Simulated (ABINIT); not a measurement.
Runs of ABINIT 10.8.3 (patched build) on AlPt3. The structure is cubic, space group Pm-3m (No. 221). Conventional cell: a = 3.890 Å, b = 3.890 Å, c = 3.890 Å, α = 90.00°, β = 90.00°, γ = 90.00°. Pt (site symmetry 4/mmm) is surrounded by 8 Pt at 2.75 Å and 4 Al at 2.75 Å. Around Al (site symmetry m-3m) lie 12 Pt at 2.75 Å. The cell comes from a database or a generator and needn't be the stable form of this composition.

```tsv
task	level	potentials or basis	cutoff (eV)	fine-grid cutoff	gap on the mesh (eV)	pressure (GPa)	V0 of scaled cells (Å³/atom)	B0 (GPa)
single point	RPBE	JTH PAW PBE v2.0	517	1034.03 eV	none	9.0	-	-
single point	PBE	JTH PAW PBE v2.0	435	870.764 eV	none	5.7	-	-
single point	PW91	JTH PAW PBE v2.0	517	1034.03 eV	none	6.1	-	-
single point	AM05	JTH PAW PBE v2.0	517	1034.03 eV	none	-3.8	-	-
equation of state	LDA	JTH PAW LDA v2.0	435	870.764 eV	-	-	(b)	(c)
single point	WC	JTH PAW PBE v2.0	517	1034.03 eV	none	-0.5	-	-
single point	LDA	JTH PAW PBE v2.0	517	1034.03 eV	none	-6.5	-	-
equation of state	PBEsol	JTH PAW PBE v2.0	435	870.764 eV	-	-	14.60	(a)
```

Alike in all rows: no spin polarisation; cell as given; k mesh 7 × 7 × 7; smearing fermi-dirac 0.05 eV.

Fill in the values left out.

(a) 255; (b) 14.28; (c) 271.

Caveats: the PAW data sets were made with another functional, which shifts forces and pressure a little (some runs); pressures at fixed basis lie under the slope of the energies (some runs).

A k mesh can miss the band edges, and the runs leave out spin-orbit coupling on Pt.

A gap of «none» marks a metal or a gap under the smearing width.

Cost: 8 timed runs behind this (inputs of 4 atoms) needed 21 s to 3.3 min of wall time each (median 43 s), on one thread of Arm Neoverse V1 or Intel Xeon 6975P-C (Granite Rapids). Of these: PBE single point, 21 s; LDA single point, 30 s; RPBE single point, 40 s; AM05 single point, 46 s; LDA equation of state, 2.1 min; PBEsol equation of state, 3.3 min. Launch command: `abinit run.abi > log 2>&1`. Each time covers all that its run computed. The hosts were shared with other jobs, which can slow a run.
